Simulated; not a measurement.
The system is TlNi2S2.

```xyz
5
Lattice="-1.8960 1.8960 6.3850 1.8960 -1.8960 6.3850 1.8960 1.8960 -6.3850" Properties=species:S:1:pos:R:3 pbc="T T T"
Tl    0.0000    0.0000    0.0000
Ni    1.8960    0.0000    3.1925
Ni    0.0000    1.8960    3.1925
S     0.0000    0.0000    8.1728
S     0.0000    0.0000    4.5972
```

| Quantity | Value |
| --- | --- |
| Program | unnamed code |
| Task | relaxation of cell and atoms |
| Functional | RPBE |
| Potentials or basis | built-in PAW |
| Cutoff | 420 eV (not typed: the program's choice for these potentials) |
| k mesh | 10 × 10 × 10 |
| Occupations | fermi-dirac, width 0.05 eV |
| Spin | collinear spin, ferromagnetic start |
| Starting moments | [0.0, 1.0, 1.0, 0.0, 0.0] μB |

At the start: volume 18.36 Å³/atom.

Problem. How do energy, volume and symmetry change on relaxing?

Solution. It ends after 8 steps and the volume is 19.82 Å³/atom (+8.0 %); space group I4/mmm (No. 139, to 0.05 Å); moment 0.00 μB per cell.

The path:
```csv
step,energy change (eV),largest force (eV/Å),volume (Å³)
1,0.0000,1.3242,91.81
2,-0.2581,0.7444,97.80
3,-0.3488,0.2446,98.18
4,-0.3619,0.0934,99.11
5,-0.3651,0.0322,99.39
6,-0.3664,0.0063,98.82
7,-0.3664,0.0002,99.12
8,-0.3680,0.0006,99.12
```

Final structure:
```
Tl Ni S
1.0
    -1.93258    1.93258    6.63463
     1.93258   -1.93258    6.63463
     1.93258    1.93258   -6.63463
Tl Ni S
1 2 2
Direct
  0.00000 0.00000 0.00000
  0.25000 0.75000 0.50000
  0.75000 0.25000 0.50000
  0.66035 0.66035 0.00000
  0.33965 0.33965 0.00000
```

Caveat: the plane-wave basis is chosen anew once the cell has moved, so the energies of steps on either side of that aren't comparable; the PAW data sets come from PBE, with cores solved anew for the run's functional, which leaves a small shift of forces and pressure; the starting moments weren't kept.

Timing: the RPBE cell relaxation behind this (5 atoms in its input) took 1.9 min of wall time on 2 threads of AMD EPYC 9R14 (Zen 4), with a peak memory of 0.84 GiB. Launch command: `dft run input.yaml --threads 2 --pin off --max-ram 5632MiB --backend cpu --events-out ev --progress --plain --runs-dir out`. The host was shared with other jobs. The program was a development build.
